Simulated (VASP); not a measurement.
# NaH (Fm-3m) in VASP: settings compared, part 2 of 2

VASP 6.6.1. The steps go on from the part before.

### 4 Optical spectrum, optB88-vdW, spin-orbit coupling, no magnetisation

Contents of INCAR:

```
AGGAC = 0.0 ; ALGO = Fast
CSHIFT = 0.1 ; EDIFF = 1E-6
ENCUT = 520 ; GGA = BO
GGA_COMPAT = False ; ISIF = 2
ISMEAR = -5 ; LASPH = True
LCHARG = False ; LOPTICS = True
LORBIT = 11 ; LREAL = False
LSORBIT = True ; LUSE_VDW = True
LWAVE = False ; MAGMOM = 0 0 0 0 0 0
NBANDS = 104 ; NEDOS = 2000
NELM = 60 ; PARAM1 = 0.1833333333
PARAM2 = 0.22 ; PREC = Accurate
SIGMA = 0.05
```

Contents of KPOINTS:

```
k-points
0
Gamma
  7 7 7
```

Contents of POSCAR:

```
NaH
1.0
    0.0000000000      2.4400000000      2.4400000000
    2.4400000000      0.0000000000      2.4400000000
    2.4400000000      2.4400000000      0.0000000000
Na H
1 1
Direct
    0.0000000000      0.0000000000      0.0000000000
    0.5000000000      0.5000000000      0.5000000000
```

Potentials or basis: VASP PAW PBE potentials, release 64 (Na_pv, H).

Launch:

```
$ cat potpaw_PBE.64/Na_pv/POTCAR potpaw_PBE.64/H/POTCAR > POTCAR
$ mpirun -np 1 vasp_ncl > vasp.out
```

OUTCAR:

```text
EDIFF = 1E-6
   ENCUT = 520
   GGA = BO
   ISIF = 2
   ISMEAR = -5
   LASPH = True
   LORBIT = 11
   LREAL = False
   LSORBIT = True
   NELM = 60
   PREC = Accurate

 ion  position               nearest neighbor table
   1  0.000  0.000  0.000-
   2  0.500  0.500  0.500-

  LATTYP: Found a face centered cubic cell.
 ALAT       =     4.8800000000

  Lattice vectors:

 A1 = (   0.0000000000,   2.4400000000,   2.4400000000)
 A2 = (   2.4400000000,   0.0000000000,   2.4400000000)
 A3 = (   2.4400000000,   2.4400000000,   0.0000000000)

Analysis of symmetry for initial positions (statically):
=====================================================================
 Subroutine PRICEL returns:
 Original cell was already a primitive cell.

 Routine SETGRP: Setting up the symmetry group for a
 face centered cubic supercell.

 Subroutine GETGRP returns: Found 48 space group operations
 (whereof 48 operations were pure point group operations)
 out of a pool of 48 trial point group operations.

[... 1121 lines left out ...]
     0.0000000     0.0000000     0.0000000     0.0000000     0.0000000     0.0000000     0.0000000
     0.0000000     0.0000000     0.0000000     0.0000000     0.0000000     0.0000000     0.0000000
     0.0000000     0.0000000     0.0000000     0.0000000     0.0000000     0.0000000     0.0000000
     0.0000000     0.0000000     0.0000000     0.0000000     0.0000000     0.0000000     0.0000000
     0.0000000     0.0000000     0.0000000     0.0000000     0.0000000     0.0000000     0.0000000
     0.0000000     0.0000000     0.0000000     0.0000000     0.0000000     0.0000000     0.0000000
     0.0000000     0.0000000     0.0000000     0.0000000     0.0000000     0.0000000     0.0000000

 Ion:    2  E_soc:      0.0000000
 l=   1
     0.0000000     0.0000000     0.0000000
     0.0000000     0.0000000     0.0000000
     0.0000000     0.0000000     0.0000000
 l=   2
     0.0000000     0.0000000     0.0000000     0.0000000     0.0000000
     0.0000000     0.0000000     0.0000000     0.0000000     0.0000000
     0.0000000     0.0000000     0.0000000     0.0000000     0.0000000
     0.0000000     0.0000000     0.0000000     0.0000000     0.0000000
     0.0000000     0.0000000     0.0000000     0.0000000     0.0000000
 l=   3
     0.0000000     0.0000000     0.0000000     0.0000000     0.0000000     0.0000000     0.0000000
     0.0000000     0.0000000     0.0000000     0.0000000     0.0000000     0.0000000     0.0000000
     0.0000000     0.0000000     0.0000000     0.0000000     0.0000000     0.0000000     0.0000000
     0.0000000     0.0000000     0.0000000     0.0000000     0.0000000     0.0000000     0.0000000
     0.0000000     0.0000000     0.0000000     0.0000000     0.0000000     0.0000000     0.0000000
     0.0000000     0.0000000     0.0000000     0.0000000     0.0000000     0.0000000     0.0000000
     0.0000000     0.0000000     0.0000000     0.0000000     0.0000000     0.0000000     0.0000000

 total charge

# of ion       s       p       d       tot
------------------------------------------
    1        0.057   5.985   0.000   6.043
    2        0.523   0.000   0.000   0.523
--------------------------------------------------
tot          0.580   5.986   0.000   6.566

 magnetization (x)

# of ion       s       p       d       tot
------------------------------------------
    1       -0.000  -0.000   0.000  -0.000
    2        0.000   0.000   0.000   0.000
--------------------------------------------------
tot         -0.000  -0.000   0.000  -0.000

 magnetization (y)

# of ion       s       p       d       tot
------------------------------------------
    1        0.000  -0.000   0.000  -0.000
    2       -0.000   0.000   0.000  -0.000
--------------------------------------------------
tot          0.000  -0.000   0.000  -0.000

 magnetization (z)

# of ion       s       p       d       tot
------------------------------------------
    1        0.000  -0.000   0.000  -0.000
    2       -0.000   0.000   0.000  -0.000
--------------------------------------------------
tot         -0.000  -0.000   0.000  -0.000
```

OSZICAR:

```text
N       E                     dE             d eps       ncg     rms          rms(c)
DAV:   1     0.764578145775E+02    0.76458E+02   -0.15776E+03  4664   0.164E+02
DAV:   2     0.334643773360E+01   -0.73111E+02   -0.66322E+02  4496   0.734E+01
DAV:   3    -0.350183353584E+01   -0.68483E+01   -0.67317E+01  4928   0.198E+01
DAV:   4    -0.358969716515E+01   -0.87864E-01   -0.87814E-01  4808   0.221E+00
DAV:   5    -0.358978659025E+01   -0.89425E-04   -0.89423E-04  4784   0.687E-02    0.347E+00
RMM:   6    -0.318941398038E+01    0.40037E+00   -0.54010E-03  5668   0.953E-02    0.155E+00
RMM:   7    -0.309264374361E+01    0.96770E-01   -0.59187E-03  5750   0.146E-01    0.364E-01
RMM:   8    -0.309826978117E+01   -0.56260E-02   -0.20866E-03  5639   0.128E-01    0.571E-02
RMM:   9    -0.309850267863E+01   -0.23290E-03   -0.23033E-04  5863   0.429E-02    0.246E-02
RMM:  10    -0.309849733902E+01    0.53396E-05   -0.14822E-05  6020   0.103E-02    0.960E-03
RMM:  11    -0.309849937276E+01   -0.20337E-05   -0.87176E-07  5777   0.231E-03    0.480E-03
RMM:  12    -0.309850526006E+01   -0.58873E-05   -0.39504E-06  5496   0.410E-03    0.101E-03
RMM:  13    -0.309850522288E+01    0.37185E-07   -0.63971E-08  5291   0.742E-04
   1 F= -.30985052E+01 E0= -.30985052E+01  d E =0.000000E+00  mag=     0.0000     0.0000     0.0000
 imaginary and real dielectric function
```

stdout:

```text
POSCAR found type information on POSCAR NaH
 POSCAR found :  2 types and       2 ions
 scaLAPACK will be used
 -----------------------------------------------------------------------------
|                                                                             |
|                                                                             |
|     You have switched on vdW-DFT.                                           |
|     This routine was written and supplied by Jiri Klimes. We recommend      |
[... 23 lines left out ...]
 entering main loop
WARNING in EDDRMM: call to ZHEGV failed, returncode =   6  3     67
WARNING in EDDRMM: call to ZHEGV failed, returncode =   8  4     83
 optical routines
 imaginary and real dielectric function
 recalculating local potential from charge density
 direction            1
 direction            2
 direction            3
```

Wall time 2.2 min (1 thread of AMD EPYC 9R14 (Zen 4), shared host); peak memory 0.46 GiB.

What came out:

```
Free energy                                           : -3.0985 eV
Pressure                                              : -1.3 GPa
Valence electrons inside the program's atomic spheres : Na 6.04; H 0.52
```

Dielectric function (mean over the directions given):
```csv
energy (eV),real part,imaginary part
0.31,2.92,0.00
0.99,2.97,0.01
1.66,3.06,0.02
2.34,3.23,0.03
3.02,3.52,0.05
3.70,4.02,0.10
4.38,5.10,0.25
5.05,8.73,2.58
5.73,2.23,11.47
6.41,-1.63,3.53
7.09,-0.56,2.64
7.77,-0.80,1.89
8.44,-0.45,1.11
9.12,-0.02,0.86
9.80,0.02,0.79
10.48,0.17,0.66
11.16,0.19,0.61
11.83,0.25,0.45
12.51,0.34,0.36
13.19,0.41,0.27
13.87,0.48,0.23
14.55,0.53,0.21
15.22,0.54,0.16
15.90,0.62,0.10
16.58,0.69,0.09
17.26,0.69,0.13
17.94,0.73,0.05
18.61,0.80,0.04
19.29,0.84,0.08
19.97,0.85,0.08
```

Caveat: spectra need much finer meshes, so this one isn't converged; independent-particle spectra lack excitons; the PAW data sets were made with another functional, which shifts forces and pressure a little.

### 5 G0W0 quasiparticle levels, LDA

POSCAR is that of step 4.

Contents of INCAR.step1:

```
SYSTEM = NaH
PREC = Accurate
ENCUT = 500
EDIFF = 1E-8
ISMEAR = 0
SIGMA = 0.01
LREAL = .False.
LASPH = .True.
NELM = 80
ALGO = Normal
LWAVE = .True.
LCHARG = .False.
KPAR = 4
```

Contents of INCAR.step2:

```
SYSTEM = NaH
PREC = Accurate
ENCUT = 500
EDIFF = 1E-8
ISMEAR = 0
SIGMA = 0.01
LREAL = .False.
LASPH = .True.
NELM = 1
ALGO = Exact
LWAVE = .True.
LCHARG = .False.
NBANDS = 191
LOPTICS = .True.
ISTART = 1
KPAR = 4
```

Contents of INCAR.step3:

```
SYSTEM = NaH
PREC = Accurate
ENCUT = 500
EDIFF = 1E-8
ISMEAR = 0
SIGMA = 0.01
LREAL = .False.
LASPH = .True.
ALGO = EVGW0
LWAVE = .False.
LCHARG = .False.
NELMGW = 1
NBANDS = 191
ENCUTGW = 200
NOMEGA = 50
PRECFOCK = Fast
ISTART = 1
NBANDSGW = 13
KPAR = 4
```

Contents of KPOINTS:

```
Automatic mesh
0
Gamma
  6 6 6
  0 0 0
```

Potentials or basis: VASP PAW LDA potentials, release 64 (Na_sv_GW, H_GW).

Launch:

```
$ cat potpaw_LDA.64/Na_sv_GW/POTCAR potpaw_LDA.64/H_GW/POTCAR > POTCAR
$ cp INCAR.step1 INCAR
$ mpirun -np 4 vasp_std > vasp.out
$ cp INCAR.step2 INCAR
$ mpirun -np 4 vasp_std > vasp.out
$ cp INCAR.step3 INCAR
$ mpirun -np 4 vasp_std > vasp.out
```

OUTCAR:

```text
SYSTEM = NaH
   PREC = Accurate
   ENCUT = 500
   EDIFF = 1E-8
   ISMEAR = 0
   LREAL = .False.
   LASPH = .True.
   NELMGW = 1
   ENCUTGW = 200
   PRECFOCK = Fast
   ISTART = 1

 ion  position               nearest neighbor table
   1  0.000  0.000  0.000-
   2  0.500  0.500  0.500-

  LATTYP: Found a face centered cubic cell.
 ALAT       =     4.8800000000

  Lattice vectors:

 A1 = (   0.0000000000,   2.4400000000,   2.4400000000)
 A2 = (   2.4400000000,   0.0000000000,   2.4400000000)
 A3 = (   2.4400000000,   2.4400000000,   0.0000000000)

Analysis of symmetry for initial positions (statically):
=====================================================================
 Subroutine PRICEL returns:
 Original cell was already a primitive cell.

 Routine SETGRP: Setting up the symmetry group for a
 face centered cubic supercell.

 Subroutine GETGRP returns: Found 48 space group operations
 (whereof 48 operations were pure point group operations)
 out of a pool of 48 trial point group operations.

The static configuration has the point symmetry O_h .

Analysis of symmetry for dynamics (positions and initial velocities):
=====================================================================
 Subroutine PRICEL returns:
 Original cell was already a primitive cell.

 Routine SETGRP: Setting up the symmetry group for a
 face centered cubic supercell.
[... 113 lines left out ...]
   IALGO  =     38    algorithm
   IMIX   =      4    mixing-type and parameters
     AMIX     =   0.40;   BMIX     =  1.00
     AMIX_MAG =   1.60;   BMIX_MAG =  1.00
  volume/ion in A,a.u.               =      14.53        98.03
  Fermi-wavevector in a.u.,A,eV,Ry     =   1.147295  2.168073 17.909148  1.316285
  Thomas-Fermi vector in A             =   2.283975
   LORBIT       =      0    0 simple, 1 ext, 2 COOP (PROOUT), +10 PAW based schemes
   GGA     = CA    functional components
   LHFCALC =     T    Hartree Fock is set to
   PRECFOCK=fast      Normal, Fast or Accurate (Low or Medium for compatibility)
   ENCUT4O =  -1.0   cutoff for four orbital integrals eV
   NKREDX  =     1    reduce k-point grid by
   NKREDY  =     1    reduce k-point grid by
   NKREDZ  =     1    reduce k-point grid by
   AEXX    =    1.0000 exact exchange contribution
   HFSCREEN=    0.0000 screening length (either q_TF or 0.3 A-1)
   HFSCREENC=   0.0000 screening length for correlation (either q_TF or 0.3 A-1)
   ENCUTFOCK=  -1.0 apply spherical cutoff to Coloumb kernel
   IVDW    =     0    specifies the selected vdW correction
   LEPSILON=     F    determine dielectric tensor
   LRPA    =     F    only Hartree local field effects (RPA)
   LRPAFORCE           =     F    calculate RPA forces
   ENCUTGW             = 200.0    cutoff for response function in eV
   ENCUTGWSOFT         = 160.0    soft cutoff for Coulomb kernel in GW response function in eV
   ENCUTLF             =  -1.0    cutoff for local field effects
   NELMGW              =     1    number of iterations in solving QP/BSE equation
   NELMHF              =     1    number of iterations in the inner HF iteration
   NKREDLFX            =     1    NKREDLFY  =   1   NKREDLFZ  =   1
 non-spin polarized calculation
 Gauss-broadening in eV      SIGMA  =   0.01
  energy-cutoff  :      500.00
  volume of cell :       29.05
 maximum number of plane-waves:       754
 NGX is ok and might be reduce to    28
  NGX = 16; NGY = 16; NGZ = 16
   NGX = 13   NGY = 13   NGZ = 13
 maximum number of plane-waves:       194

 QP shifts <psi_nk| G(iteration)W_0 |psi_nk>: iteration 1
 for sc-GW calculations column KS-energies equals QP-energies in previous step
 and V_xc(KS)=  KS-energies - (<T + V_ion + V_H > + <T+V_H+V_ion>^1  + <V_x>^1)

 k-point   1 :       0.0000    0.0000    0.0000
  band No.  KS-energies  QP-energies   sigma(KS)   V_xc(KS)     V^pw_x(r,r')   Z            occupation Imag(sigma)

      1     -50.9971     -58.9603     -39.6764     -28.4293     -48.8473       0.7080       2.0000       0.7006
      2     -23.5361     -28.3958     -34.7728     -28.2711     -41.3169       0.7475       2.0000       0.4024
      3     -23.5361     -28.3958     -34.7728     -28.2711     -41.3169       0.7475       2.0000       0.4024
      4     -23.5361     -28.3958     -34.7728     -28.2711     -41.3169       0.7475       2.0000       0.4024
      5      -5.0090      -6.5287     -10.9609      -8.8214     -13.5767       0.7103       2.0000       0.6866
      6       8.8293       9.6231      -9.4997     -10.5758      -4.8511       0.7377       0.0000      -0.7677
      7      13.6608      14.7164      -5.5821      -6.8866      -1.2384       0.8092       0.0000      -1.0433
      8      13.6608      14.7164      -5.5821      -6.8866      -1.2384       0.8092       0.0000      -1.0433
      9      13.6608      14.7164      -5.5821      -6.8866      -1.2384       0.8092       0.0000      -1.0433
     10      14.5750      16.1623      -7.1109      -8.9820      -2.8492       0.8484       0.0000      -1.0958
     11      14.5750      16.1623      -7.1109      -8.9820      -2.8492       0.8484       0.0000      -1.0958
     12      14.5750      16.1623      -7.1109      -8.9820      -2.8492       0.8484       0.0000      -1.0958
     13      15.5517      16.4959      -4.7134      -5.7755      -0.5988       0.8890       0.0000      -1.4613
[... 242 lines left out ...]
      1     -50.9885     -59.2320     -39.6941     -28.4458     -48.8661       0.7329       2.0000       0.6992
      2     -23.6029     -28.3208     -34.5823     -28.0993     -41.1141       0.7278       2.0000       0.4085
      3     -23.5787     -28.3257     -34.6524     -28.1647     -41.1897       0.7317       2.0000       0.4056
      4     -23.5678     -28.3280     -34.6865     -28.1918     -41.2248       0.7329       2.0000       0.4048
      5      -1.3595      -2.9331     -12.3420     -10.2168     -13.7290       0.7405       2.0000       0.2766
      6       3.5327       4.4649      -6.6219      -7.8089      -3.4810       0.7853       0.0000      -0.2662
      7       5.3770       6.3249      -6.3459      -7.5669      -2.8179       0.7763       0.0000      -0.3599
      8       6.8627       8.0523      -6.9662      -8.4886      -3.1854       0.7814       0.0000      -0.4190
      9      13.0665      14.1649      -5.9825      -7.3293      -1.7092       0.8156       0.0000      -1.0137
     10      13.1096      14.4483      -7.8309      -9.5073      -3.2804       0.7986       0.0000      -1.0526
     11      18.7254      20.4731      -7.0397      -9.0868      -2.4578       0.8537       0.0000      -1.4738
     12      18.9200      20.3498      -5.5962      -7.2427      -1.3151       0.8684       0.0000      -1.4694
     13      22.6324      24.5038      -7.0736      -9.2561      -2.2927       0.8574       0.0000      -1.7589
```

OUTCAR.step2:

```text
SYSTEM = NaH
   PREC = Accurate
   ENCUT = 500
   EDIFF = 1E-8
[... 866 lines left out ...]
  --------------------------------------------------------------------------------------------------------------
     0.00000     3.38361     3.38361     3.38361     0.00000    -0.00000    -0.00000
     3.12136     4.57937     4.57937     4.57937     0.00000    -0.00000    -0.00000
     6.24272    -1.41539    -1.41539    -1.41539    -0.00000     0.00000    -0.00000
     9.36408     0.08951     0.08951     0.08951    -0.00000    -0.00000    -0.00000
    12.48544     0.33149     0.33149     0.33149    -0.00000     0.00000     0.00000
    15.60680     0.69283     0.69283     0.69283    -0.00000     0.00000    -0.00000
[... 92 lines left out ...]
   305.89336     0.99492     0.99492     0.99492    -0.00000     0.00000     0.00000
   309.01472     0.99504     0.99504     0.99504    -0.00000     0.00000     0.00000
```

It took 3.8 min on 4 MPI ranks of Intel Xeon Platinum 8259CL at 2.50GHz (Skylake/Cascade Lake), shared host; peak memory 0.83 GiB.

What came out:

```
Band gap on the k mesh, mean-field level : 3.41 eV, indirect (least direct gap 4.27 eV)
Quasiparticle gap                        : 5.94 eV
Least direct quasiparticle gap           : 6.77 eV
```

Caveat: bands, screening cutoff and mesh are small and nothing is extrapolated, so the quasiparticle values aren't converged.

### 6 Overview

```tsv
task	level	potentials or basis	spin	cell	k mesh	cutoff (eV)	smearing	ladder	grid for exact exchange (PRECFOCK)	exchange at q = 0	GW scheme	GW iterations	gap on the mesh (eV)	pressure (GPa)
band structure	PBE0	VASP PAW PBE potentials, release 64 (Na_pv, H)	off	as given	6 × 6 × 6	520	gaussian 0.02 eV	free	Fast	truncated	-	-	5.51	-1.0
band structure	r2SCAN+rVV10	VASP PAW PBE potentials, release 64 (Na_pv, H)	off	cell strained at random at fixed volume	9 × 9 × 9	520	fermi-dirac 0.1 eV	-	-	-	-	-	4.45	-1.6
optical spectrum	optB88-vdW	VASP PAW PBE potentials, release 64 (Na_pv, H)	SOC, no magnetisation	as given	7 × 7 × 7	520	tetrahedron	-	-	-	-	-	-	-1.3
G0W0 quasiparticle levels	LDA	VASP PAW LDA potentials, release 64 (Na_sv_GW, H_GW)	off	as given	6 × 6 × 6	500	gaussian 0.01 eV	free	-	-	G0W0	1	-	-
```

Caveats: the PAW data sets were made with another functional, which shifts forces and pressure a little (some runs); the mesh misses the band edges, which the band path finds closer together (some runs); spectra need much finer meshes, so this one isn't converged (some runs); independent-particle spectra lack excitons (some runs); bands, screening cutoff and mesh are small and nothing is extrapolated, so the quasiparticle values aren't converged (some runs).

Absolute energies hang on the potentials; compare differences alone.
